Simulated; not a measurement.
# ZnS: the gap under strain

ZnS, P6_3mc, a = 3.807 Å, c = 6.245 Å. The compound has several low-lying forms, and this is one of them. The program: r2SCAN, PAW, 500 eV, Γ-centred 6×6×4 mesh on 4 atoms, Gaussian smearing 0.02 eV; no spin polarisation. Series: strain along c alone, the other axes held, atoms relaxed; x is the strain in per cent. The gap is sought over the whole zone.

| x (%) | gap y (eV) |
| --- | --- |
| -3.0 | ? |
| -2.0 | 2.917 |
| -1.0 | 2.854 |
| 0.0 | 2.777 |
| 1.0 | 2.698 |
| 2.0 | 2.616 |
| 3.0 | 2.533 |

Problem. Fit y = E0 + c1 x + c2 x² to the other rows, give the deformation potential for this strain, and predict the missing gap.

Solution. Least squares on the rows shown. y = 2.7770 − 0.075371 x − 0.0021429 x². The deformation potential is 100 c1 = -7.54 eV per unit strain. At x = -3.0 the fit asked for gives 2.984 eV. The run gave 2.943 eV, so the fit is 0.041 eV too high, 10 % of the span of the series, against an rms of 0.002 eV on the fitted rows. The row lies outside the fitted range. With a term in x³ added, a fit to the same known rows predicts 2.969 eV, which recovers part of the miss; the known rows don't hold the rest. The records add, with no proof that it causes the miss: the valence top alone leaves its trend there, by 0.04 eV and at the same point of the zone, as when another band takes over that edge.

Semilocal functionals give gaps under the measured ones; changes of the gap mostly carry over better.

Cost: 14 of the runs behind this (inputs of 4 atoms) needed 10 to 37 s of wall time each (median 24 s), on one thread of Arm Neoverse V1. Of these: r2SCAN single point, 10 s; r2SCAN relaxation (6 runs), 32 to 37 s each. The times give a sense of scale, and aren't a controlled comparison. The hosts were shared, so the times are rough. The program was a development build.
